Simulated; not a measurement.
**Calculated gradients around a point defect for InBi with Si replacing Bi**

Defect: Si replacing Bi, cell charge -1, 32 atoms; a supercell of InBi (space group P4/nmm) built from a computed structure from the Materials Project (it need not be an observed phase), with all atoms left at the host's positions.

Space group P4mm (No. 99); a = 9.8216, c = 10.4446 Å.

```csv
site,Wyckoff,site symmetry,x,y,z
In1,4f,.m.,0.5000,0.7500,0.0000
In2,4f,.m.,0.5000,0.7500,0.5000
In5,4e,.m.,0.0000,0.7500,0.0000
In6,4e,.m.,0.0000,0.7500,0.5000
Si,1b,4mm,0.5000,0.5000,0.1800
Bi18,1b,4mm,0.5000,0.5000,0.6800
Bi19,2c,2mm.,0.5000,0.0000,0.1800
Bi20,2c,2mm.,0.5000,0.0000,0.6800
Bi23,1a,4mm,0.0000,0.0000,0.1800
Bi24,1a,4mm,0.0000,0.0000,0.6800
Bi25,4d,..m,0.2500,0.7500,0.3200
Bi26,4d,..m,0.2500,0.7500,0.8200
```

One atom of each set is listed.

The numbers come from a DFT calculation (PBE, plane waves and PAW, scalar-relativistic, 420 eV cutoff, Γ-centred 2×2×2 k-points, Fermi–Dirac smearing 0.01 eV, cell charge -1).

V_zz is the principal component of the electric field gradient with the largest magnitude, η = (V_xx − V_yy)/V_zz and C_Q = eQV_zz/h.

Moments used: Q(115In) = 772.0 mb; Q(209Bi) = -516.0 mb. A dash for C_Q marks nuclei without such a moment.

Task: List the sites by distance from the defect with their parameters.

Result: The run is not spin-polarised.

| site | atoms alike | distance (Å) | V_zz (10²¹ V/m²) | η | C_Q (MHz) |
| --- | --- | --- | --- | --- | --- |
| Si | 1 | 0.00 | -1.34 | 0.00 | – |
| In1 | 4 | 3.09 | 0.38 | 0.46 | 7.06 |
| Bi25 | 4 | 3.77 | -5.43 | 0.10 | 67.8 |
| In2 | 4 | 4.15 | -0.59 | 0.45 | -10.9 |
| Bi19 | 2 | 4.91 | -10.21 | 0.54 | 127 |
| Bi26 | 4 | 5.12 | -9.42 | 0.14 | 117 |
| Bi18 | 1 | 5.22 | -1.05 | 0.00 | 13.1 |
| In5 | 4 | 5.80 | -0.10 | 0.65 | -1.95 |
| In6 | 4 | 6.43 | -0.62 | 0.55 | -11.6 |
| Bi24 | 1 | 8.69 | -4.51 | 0.00 | 56.3 |

The nearest sites are listed, then the nearest (where missing) and the farthest of each element: 10 of 12 sites, with |V_zz| up to 6.51 on the others.

In the pure host the sites of Bi and In aren't cubic and carry a gradient already, which isn't given here, so their values aren't the defect's effect alone.

The impurity has 4 In at 3.09 Å.

The run isn't spin-polarised, and a state with spin may lie lower. The defect repeats with the cell of 32 atoms, so it feels its images. Bi19, Bi18, In5, In6 and Bi24 lie about as near to a second image as to the first, so V_zz and η there (zeros too) aren't those beside a lone defect. A uniform background compensates the cell's charge. The defect cell has no gap above 0.1 eV on its mesh, so the values can hang on the smearing and the k-mesh. Spin–orbit coupling is left out, which by the program's warning shifts gradients at and beside heavy atoms such as Bi by some per cent, and by up to a factor of two. The neighbours have not yet relaxed around the defect (largest force 0.69 eV/Å), and relaxing can change the values around it severalfold.

Run time: the run behind this (32 atoms in its input) took 59 s (wall time) on 4 threads of Arm Neoverse V1, with a peak memory of 5.1 GiB. Command: `dft run input.yaml --threads 4 --pin off --max-ram 8192MiB --backend cpu --events-out ev --progress --plain --runs-dir out`. The machine was shared with other jobs. The program was a development build.
